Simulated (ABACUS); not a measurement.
## YB2 under changes of volume

One of the cells (12.123 Å³/atom); the others are scaled copies at fixed shape and fractional positions:

```
CELL_PARAMETERS angstrom
3.30420 0.00000 0.00000
-1.65210 2.86152 0.00000
0.00000 0.00000 3.84650
ATOMIC_POSITIONS crystal
Y 0.00000 0.00000 0.00000
B 0.66667 0.33333 0.50000
B 0.33333 0.66667 0.50000
```

```yaml
Program: ABACUS 3.10.1
Functional: PBE
Potentials_or_basis: PseudoDojo NC SR 0.4.1 PBE standard
Cutoff: 1034 eV
Density_cutoff: 4136 eV
Basis: plane waves
k_mesh: 9 × 9 × 7
Occupations: fermi-dirac, width 0.05 eV
Spin: no spin polarisation
```

```tsv
volume (Å³/atom)	energy over the lowest point (meV/atom)	pressure (GPa)
11.396	22.66	10.9
11.638	9.28	6.8
11.880	1.91	3.0
12.123	0.00	-0.4
12.365	3.03	-3.6
12.608	10.55	-6.4
12.850	?	?
```

**Question.** What does the run at 12.850 Å³/atom give?

**Answer.** Energy over the lowest point 22.14 meV/atom; pressure -8.9 GPa.

Worked out: A Birch-Murnaghan fit of order 3 (a polynomial in V^(-2/3)) to the other rows has its minimum at 12.09 Å³/atom with B0 = V·E''(V) = 165 GPa and B' = 4.0 at fixed shape and positions, which overstates the stiffness. It gives 22.08 meV/atom at 12.850 Å³/atom, against the run's 22.14, and -dE/dV = -8.9 GPa, against -8.9.

Energies are extrapolated to zero smearing.

Caveats: there are fewer bands than atomic start orbitals, so a level may be missed at k points of high symmetry.

Timing: 7 timed runs behind this (PBE equation of state; inputs of 3 atoms) took 3.1 to 3.5 s of wall time each (median 3.4 s), on 4 MPI ranks of AMD EPYC 9R45 (Zen 5). Launch command: `OMP_NUM_THREADS=1 mpirun -np 4 abacus > log`. The hosts were shared with other jobs, which can slow a run.
